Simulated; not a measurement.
# TaAl3 (I4/mmm): equation of state

Aim: energy against volume of TaAl3 in PBE, for its equilibrium volume and stiffness.

Everything below comes from runs of the program. Logs are shortened: lines on timing, memory, paths and dates and some standing lists are left out, and cuts for length are marked.

## Step 1: Starting point

It takes space group I4/mmm (No. 139, tetragonal). The conventional cell has a = 3.841 Å, b = 3.841 Å, c = 8.540 Å, α = 90.00°, β = 90.00°, γ = 90.00°. Ta (site symmetry 4/mmm) is surrounded by 12 Al at 2.72 to 2.87 Å. Around Al (site symmetry -4m2) lie 8 Al at 2.72 to 2.87 Å and 4 Ta at 2.87 Å. Al (site symmetry 4/mmm) is surrounded by 4 Ta at 2.72 Å and 8 Al at 2.87 Å.

## Step 2: Single point, PBE, 14.81 Å³/atom (volume scaled by 0.94)

input.yaml reads:

```yaml
crystal:
  lattice:
    - [-1.8813930804, 1.8813930804, 4.1829306428]
    - [1.8813930804, -1.8813930804, 4.1829306428]
    - [1.8813930804, 1.8813930804, -4.1829306428]
  atoms:
    - { symbol: Ta, position: [0.5, 0.5, 0.0] }
    - { symbol: Al, position: [0.25, 0.75, 0.5] }
    - { symbol: Al, position: [0.75, 0.25, 0.5] }
    - { symbol: Al, position: [0.0, 0.0, 0.0] }
hamiltonian:
  xc: pbe
  pseudopotentials: { kind: paw }
kpoints:
  mp_grid: { grid: [10, 10, 10] }
scf:
  occupations: { method: fermi_dirac, width: 0.05 }
output:
  forces: true
  stress: true
  eigenvalues: true
  write_density: true
  write_potential: true
  elf: true
  volumetric_format: npy
```

Potentials or basis: built-in PAW.

Launch:

```sh
> dft run input.yaml --threads 2 --pin off --max-ram 5120MiB --backend cpu --events-out ev --progress --plain --runs-dir out
```

The log of the run:

```text
Warning: RAYON_NUM_THREADS=2 ignored (pool sized by the plan → 2); use --threads N
Engine: dft, x86_64-unknown-linux-gnu
Pseudopotentials: kind: paw
Pseudopotential: Ta, paw, valence charge 13, recommended cutoff 420 eV (normal), Ta.paw
Pseudopotential: Al, paw, valence charge 3, recommended cutoff 420 eV (normal), Al.paw
Functional definition: PBE
  parameter kappa = 0.804
  parameter beta = 0.06672455060314922
  exchange = pbe_x(kappa = kappa, mu = beta*pi^2/3)
  correlation = pbe_c(beta = beta)
Crystal: 4 atoms, lattice volume = 59.224 Å³
Basis set: ecut = 420 eV, 1177 PW (Γ), exchange–correlation on 72×72×72 points (8 copies of the dense FFT grid, shifted against one another)
Bands: 15, of which v1, the nominal top of the filled ones, is band 11 counted from 1 (10 counted from 0)
Symmetry: 16 space group operations
Space group: I4/mmm (ITA 139), of the structure as read, at distance tolerance 3.9e-5 Å
k-points: 102 of 1000
Non-local potential: Ta, projectors of the file, l = 0: 3, l = 1: 2, l = 2: 2, l = 3: 1
Non-local potential: Al, projectors of the file, l = 0: 2, l = 1: 2, l = 2: 1
PAW form: soft (Blöchl's): semilocal exchange-correlation on the pseudo side does not see the compensation charge
PAW one-centre angular grid: Ta, 590 points (default); XC on 64 Gauss nodes
PAW one-centre angular grid: Al, 110 points (default); XC on 64 Gauss nodes
Initial density: superposition of atomic densities (neutral atoms: chi_scale 0, normalization atom), corrected by the library's trained network
Initial wavefunctions: pseudopotential atomic-orbital guess
Functional: x = pbe(κ = 0.804, μ = 0.2195149727645171), c = pbe(β = 0.06672455060314922)
SCF iter   1: F=—  HF=-11545.870169 eV  |F-HF|=—  |Δ(HF+E_count)|=         —  Δρ=1.98e-3  dr2=1.74e-3  ethr=1.77e-3  ⟨swp⟩=6.0  Hψ=9356  notcnv=0
preconditioner: auto → Kerker (q_TF=auto, 2.313 Å⁻¹)  [metal: Δε(μ)=0.047 eV  Ē_g=6.408 eV  σ=0.050 eV  W_gap=0.23  n_scr=10 (ndim 8)  ℏωp=18.1 eV  f_vac=0.000  D(μ)=0.60/eV (n_scr^D=0)]
SCF iter   2: F=—  HF=-11545.870296 eV  |F-HF|=—  |Δ(HF+E_count)|=   1.27e-4  Δρ=1.02e-3  dr2=3.06e-4  ethr=7.89e-6  ⟨swp⟩=1.7  Hψ=2767  notcnv=0
SCF iter   3: F=—  HF=-11545.870424 eV  |F-HF|=—  |Δ(HF+E_count)|=   1.29e-4  Δρ=2.42e-4  dr2=2.84e-5  ethr=1.39e-6  ⟨swp⟩=2.1  Hψ=2215  notcnv=0
SCF iter   4: F=—  HF=-11545.870433 eV  |F-HF|=—  |Δ(HF+E_count)|=   8.57e-6  Δρ=3.53e-5  dr2=7.78e-7  ethr=1.29e-7  ⟨swp⟩=2.5  Hψ=2156  notcnv=0
iter 5 did not close the SCF: its close was put off for the readings that it lacked (scf_convergence_deferred on its scf_iter line)
SCF iter   5: F=-11545.870433 eV  HF=-11545.870433 eV  |F-HF|=1.94e-9  |Δ(HF+E_count)|=   9.13e-8  Δρ=5.76e-6  dr2=1.37e-8  ethr=3.54e-9  ⟨swp⟩=2.0  Hψ=2110  notcnv=0
SCF iter   6: F=-11545.870433 eV  HF=-11545.870433 eV  |F-HF|=1.27e-11  |Δ(HF+E_count)|=  7.17e-10  Δρ=8.84e-7  dr2=3.47e-10  ethr=6.22e-11  ⟨swp⟩=5.1  Hψ=8171  notcnv=0
SCF 1 converged in 6 iterations: F = -11545.870433 eV  dr2 = 3.47e-10
SCF converged after 6 iterations
Free energy (F): -11545.870433 eV
Harris-Foulkes:  -11545.870433 eV  (|F-HF|=1.27e-11)
Internal energy: -11545.865283 eV  (E = F + TS)
E sigma→0 (E₀):  -11545.867858 eV
Entropy (-TS):   -0.005150 eV (-1.288 meV/atom)
Fermi energy:    12.663242 eV
--- Per-component energies (eV) ---
  E_band       = -118.508890
  E_kinetic    = 444.530824
  E_local      = -928.032944  (includes V_loc(G=0)·N_el)
  E_nonlocal   = 47.897689
  E_hartree    = 369.853600
  E_xc         = -341.815774
  E_vxc        = -296.361993  (∫ρ·V_xc dr)
  E_paw        = -9800.648970  (= ΣΔE_a)
  E_vpaw       = -126.249899  (= ΣTr[D̂ρ^β])
  E_aug_tail   = 0.000141  (compensation charges beyond the density's cutoff)
  E_ewald      = -1337.649849
  E_smearing   = -0.005150  (= −TS)
  E_closure    = 0.000000  (closes the sum)
  Σ components = -11545.870433   (vs F -11545.870433, Δ=0.00e0)
--- Forces (eV/Å), atoms counted from 1 ---
  atom   1  Ta     0.00000000     0.00000000     0.00000000
  atom   2  Al     0.00000000     0.00000000     0.00000000
  atom   3  Al    -0.00000000    -0.00000000     0.00000000
  atom   4  Al     0.00000000     0.00000000     0.00000000
  max |Σ_I F_I| component: 6.31e-30 eV/Å
--- Stress (GPa, compression-positive) ---
       11.588137      -0.000000      -0.000000
       -0.000000      11.588137       0.000000
        0.000000       0.000000      10.874887
  P = ⅓ Tr σ = 11.3504 GPa (113.504 kbar)
--- Band table (eV; the first three rows and the last of 102) ---
  k-point 0: bands = ["-54.7632", "-21.4306", "-21.4306", "-21.2518", "1.3613", "8.5018", "9.5514", "9.5917", "10.2993", "10.2993", "12.8235", "14.0718", "14.0718", "14.6402", "14.7206"]
  k-point 1: bands = ["-54.7629", "-21.4369", "-21.4359", "-21.2510", "1.6005", "8.7199", "9.0755", "9.5393", "9.7369", "10.8119", "11.7040", "14.3572", "14.3887", "14.4827", "15.5543"]
  k-point 2: bands = ["-54.7623", "-21.4524", "-21.4495", "-21.2487", "2.2977", "8.5759", "8.7330", "9.2798", "9.4605", "10.0875", "11.1708", "14.3592", "14.5275", "14.9435", "16.8925"]
  k-point 101: bands = ["-54.7631", "-21.4312", "-21.4312", "-21.2594", "3.5688", "3.7093", "9.0437", "11.2872", "11.2892", "11.2892", "12.5931", "12.5931", "13.0496", "15.6584", "18.1594"]
```

rho_z.tsv:

```text
# z_ang	rho[e/angstrom^3]
# format = dft-planar-average/11
# lattice	-1.881393080	1.881393080	4.182930643
# lattice	1.881393080	-1.881393080	4.182930643
# lattice	1.881393080	1.881393080	-4.182930643
# sites	4
# site	73	0.000000000	0.000000000	4.182930643
# site	13	1.881393080	0.000000000	2.091465321
# site	13	0.000000000	1.881393080	2.091465321
# site	13	0.000000000	0.000000000	0.000000000
0.000000	5.657885e-1
0.137707	5.635221e-1
0.275413	5.562523e-1
0.413120	5.428384e-1
0.550826	5.221699e-1
0.688533	4.939768e-1
[... 28 lines left out ...]
4.682025	5.562523e-1
4.819731	5.635221e-1
```

Wall time 5.3 s (2 threads of Intel Xeon at 2.70GHz, shared host); peak memory 0.43 GiB.

What came out:

```
Free energy            : -11545.8704 eV
Pressure               : 11.4 GPa
Band gap on the k mesh : none (metal or under the smearing width)
```

## Step 3: Single point, PBE, 15.12 Å³/atom (volume scaled by 0.96)

input.yaml: that of step 2 with these lines changed.

```diff
@@ -2,5 +2,5 @@
   lattice:
-    - [-1.8813930804, 1.8813930804, 4.1829306428]
-    - [1.8813930804, -1.8813930804, 4.1829306428]
-    - [1.8813930804, 1.8813930804, -4.1829306428]
+    - [-1.894642764, 1.894642764, 4.2123888714]
+    - [1.894642764, -1.894642764, 4.2123888714]
+    - [1.894642764, 1.894642764, -4.2123888714]
   atoms:
```

Potentials or basis: built-in PAW.

Launch:

```sh
> dft run input.yaml --threads 2 --pin off --max-ram 5120MiB --backend cpu --events-out ev --progress --plain --runs-dir out
```

It took 3.6 s on 2 threads of Intel Xeon at 2.70GHz, shared host; peak memory 0.43 GiB.

The run converged. Its results:

- Free energy: -11545.9455 eV
- Pressure: 7.8 GPa
- Band gap on the k mesh: none (metal or under the smearing width)

## Step 4: Single point, PBE, 15.44 Å³/atom (volume scaled by 0.98)

input.yaml: that of step 3 with these lines changed.

```diff
@@ -2,5 +2,5 @@
   lattice:
-    - [-1.894642764, 1.894642764, 4.2123888714]
-    - [1.894642764, -1.894642764, 4.2123888714]
-    - [1.894642764, 1.894642764, -4.2123888714]
+    - [-1.9077096787, 1.9077096787, 4.2414407472]
+    - [1.9077096787, -1.9077096787, 4.2414407472]
+    - [1.9077096787, 1.9077096787, -4.2414407472]
   atoms:
@@ -21,5 +21 @@
   eigenvalues: true
-  write_density: true
-  write_potential: true
-  elf: true
-  volumetric_format: npy
```

Launch:

```sh
> dft run input.yaml --threads 2 --pin off --max-ram 5120MiB --backend cpu --events-out ev --progress --plain --runs-dir out
```

Wall time 3.7 s (2 threads of Intel Xeon at 2.70GHz, shared host); peak memory 0.42 GiB.

Results (log left out):

- Free energy: -11545.9938 eV
- Pressure: 4.6 GPa
- Band gap on the k mesh: none (metal or under the smearing width)

## Step 5: Single point, PBE, 15.75 Å³/atom

input.yaml: that of step 4 with these lines changed.

```diff
@@ -2,5 +2,5 @@
   lattice:
-    - [-1.9077096787, 1.9077096787, 4.2414407472]
-    - [1.9077096787, -1.9077096787, 4.2414407472]
-    - [1.9077096787, 1.9077096787, -4.2414407472]
+    - [-1.9206, 1.9206, 4.2701]
+    - [1.9206, -1.9206, 4.2701]
+    - [1.9206, 1.9206, -4.2701]
   atoms:
```

Launch:

```sh
> dft run input.yaml --threads 2 --pin off --max-ram 5120MiB --backend cpu --events-out ev --progress --plain --runs-dir out
```

Wall time 3.4 s (2 threads of Intel Xeon at 2.70GHz, shared host); peak memory 0.42 GiB.

It converged, with:

```yaml
Free_energy: -11546.0181 eV
Pressure: 1.7 GPa
Band_gap_on_the_k_mesh: none (metal or under the smearing width)
```

## Step 6: Single point, PBE, 16.07 Å³/atom (volume scaled by 1.02)

input.yaml: that of step 5 with these lines changed.

```diff
@@ -2,5 +2,5 @@
   lattice:
-    - [-1.9206, 1.9206, 4.2701]
-    - [1.9206, -1.9206, 4.2701]
-    - [1.9206, 1.9206, -4.2701]
+    - [-1.933319576, 1.933319576, 4.2983796321]
+    - [1.933319576, -1.933319576, 4.2983796321]
+    - [1.933319576, 1.933319576, -4.2983796321]
   atoms:
```

Potentials or basis: built-in PAW.

Launch:

```sh
> dft run input.yaml --threads 2 --pin off --max-ram 5120MiB --backend cpu --events-out ev --progress --plain --runs-dir out
```

Run time: 3.8 s. Hardware: 2 threads of Intel Xeon at 2.70GHz, shared host; peak memory 0.43 GiB.

The run converged. Its results:

| Property | Result |
| --- | --- |
| Free energy | -11546.0206 eV |
| Pressure | -1.0 GPa |
| Band gap on the k mesh | none (metal or under the smearing width) |

## Step 7: Single point, PBE, 16.38 Å³/atom (volume scaled by 1.04)

input.yaml: that of step 6 with these lines changed.

```diff
@@ -2,5 +2,5 @@
   lattice:
-    - [-1.933319576, 1.933319576, 4.2983796321]
-    - [1.933319576, -1.933319576, 4.2983796321]
-    - [1.933319576, 1.933319576, -4.2983796321]
+    - [-1.945873951, 1.945873951, 4.3262919703]
+    - [1.945873951, -1.945873951, 4.3262919703]
+    - [1.945873951, 1.945873951, -4.3262919703]
   atoms:
```

Launch:

```sh
> dft run input.yaml --threads 2 --pin off --max-ram 5120MiB --backend cpu --events-out ev --progress --plain --runs-dir out
```

Run time: 2.9 s. Hardware: 2 threads of Intel Xeon at 2.70GHz, shared host; peak memory 0.43 GiB.

The run converged. Its results:

```
Free energy            : -11546.0033 eV
Pressure               : -3.4 GPa
Band gap on the k mesh : none (metal or under the smearing width)
```

## Step 8: Single point, PBE, 16.70 Å³/atom (volume scaled by 1.06)

input.yaml: that of step 7 with these lines changed.

```diff
@@ -2,5 +2,5 @@
   lattice:
-    - [-1.945873951, 1.945873951, 4.3262919703]
-    - [1.945873951, -1.945873951, 4.3262919703]
-    - [1.945873951, 1.945873951, -4.3262919703]
+    - [-1.9582683867, 1.9582683867, 4.353848713]
+    - [1.9582683867, -1.9582683867, 4.353848713]
+    - [1.9582683867, 1.9582683867, -4.353848713]
   atoms:
```

Launch:

```sh
> dft run input.yaml --threads 2 --pin off --max-ram 5120MiB --backend cpu --events-out ev --progress --plain --runs-dir out
```

Run time: 3.7 s. Hardware: 2 threads of Intel Xeon at 2.70GHz, shared host; peak memory 0.43 GiB.

It converged, with:

| Item | Value |
| --- | --- |
| Free energy | -11545.9683 eV |
| Pressure | -5.5 GPa |
| Band gap on the k mesh | none (metal or under the smearing width) |

## Step 9: Equation of state, PBE

Potentials or basis: built-in PAW.

No new run: the results of the series are fitted here.

What came out:

```yaml
Equilibrium_volume: 15.95 Å³/atom
Bulk_modulus_at_fixed_shape_and_positions: 132 GPa
Pressure_derivative_of_the_bulk_modulus: 4.1
```

Energy against volume, from the lowest point:
```csv
volume (Å³/atom),energy (meV/atom)
14.806,37.54
15.121,18.78
15.436,6.69
15.751,0.62
16.066,0.00
16.381,4.31
16.696,13.08
```

Caveat: the cell was scaled at fixed shape and fractional positions, which overstates the stiffness of a crystal with free parameters, most of all of layers and chains. The run has no spin-orbit coupling, so splittings on Ta are missing.
